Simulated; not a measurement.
## YIn5Rh: computed properties

The calculation used DFT PBEsol, scalar-relativistic, plane waves, PAW.

Plane waves to 420 eV, a k mesh through Γ of 8×8×6 on the computed 7-atom cell and Gaussian smearing (0.10 eV); no spin polarisation.

The structure is relaxed at this level of theory with its symmetry kept. Whether it is the stable form of this composition wasn't checked.

```cif
data_structure
_symmetry_space_group_name_H-M 'P4/mmm'
_symmetry_Int_Tables_number 123
_cell_length_a 4.5911
_cell_length_b 4.5911
_cell_length_c 7.3843
_cell_angle_alpha 90.000
_cell_angle_beta 90.000
_cell_angle_gamma 90.000
_cell_volume 155.65
loop_
_atom_site_label
_atom_site_type_symbol
_atom_site_symmetry_multiplicity
_atom_site_Wyckoff_symbol
_atom_site_fract_x
_atom_site_fract_y
_atom_site_fract_z
_atom_site_occupancy
Y1 Y 1 a 0.00000 0.00000 0.00000 1
In1 In 4 i 0.00000 0.50000 0.30051 1
In2 In 1 c 0.50000 0.50000 0.00000 1
Rh1 Rh 1 b 0.00000 0.00000 0.50000 1
```

**Question.** Formation energy from the elements' standard states (uncorrected)?

**Answer.** -0.474 eV/atom.

**Question.** Density of states at the Fermi level?

**Answer.** 2.13 states/eV per cell.

**Question.** Löwdin character within 0.5 eV of the Fermi level?

**Answer.** In 5p 47 %, Y 4d 21 %, Rh 4d 16 %, In 5s 13 %.

**Question.** Bulk modulus?

**Answer.** 81 GPa.

**Question.** Its pressure derivative?

**Answer.** 5.1.

**Question.** Bader charges (e)?

**Answer.** Y (1 in the cell) 1.33, In (4 in the cell) 0.02, In (1 in the cell) -0.47, Rh (1 in the cell) -0.94.

Cost: 9 runs of about 7.8 core-minutes in all, on AMD EPYC 9R45 (Zen 5) (shared hosts).